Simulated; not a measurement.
**TiPd under strain**

Level of theory: DFT r2SCAN, scalar-relativistic, plane waves, PAW. Run with 500 eV cutoff, 16×16×16 k-mesh, Gaussian smearing of 0.10 eV, no spin polarisation.

The relaxed crystal:

```
Ti Pd
1.0
     3.15539    0.00000    0.00000
     0.00000    3.15539    0.00000
     0.00000    0.00000    3.15539
Ti Pd
1 1
Direct
  0.50000 0.50000 0.50000
  0.00000 0.00000 0.00000
```

Deformation: uniaxial strain along c, with the lengths of a and b and the atoms relaxed and the angles held, all within the symmetry that the strain leaves. Energies are extrapolated to zero smearing. Stress is positive in compression, on the Cartesian axes of the cell above. The reference was relaxed within its own symmetry and isn't a minimum along this strain.

```
strain (%)  ΔE (meV/atom) a (Å) b (Å) c (Å)  σxx (GPa)  σyy (GPa)  σzz (GPa)
      -4.5           -6.7  3.233  3.233  3.013       0.00       0.00      -2.21
      -3.0           -3.4  3.208  3.208  3.061       0.00       0.00      -1.89
      -1.5           -0.9  3.183  3.183  3.108       0.00       0.00      -1.12
      +0.0            0.0  3.155  3.155  3.155       0.03       0.03       0.03
      +1.5           -0.3  3.130  3.130  3.203       0.00       0.00       0.51
      +3.0           -1.2  3.104  3.104  3.250       0.00       0.00       1.20
      +4.5           -3.6  3.077  3.077  3.297       0.00       0.00       2.02
```

Wall time of the runs with 2 atoms in the input, where recorded: r2SCAN single point, 11 s on one thread of Arm Neoverse V1; r2SCAN cell relaxation (6 runs), 1.7 to 3.2 min each on one thread of Arm Neoverse V2. The times give a sense of scale, and aren't a controlled comparison. The hosts were shared, and the program was a development build.
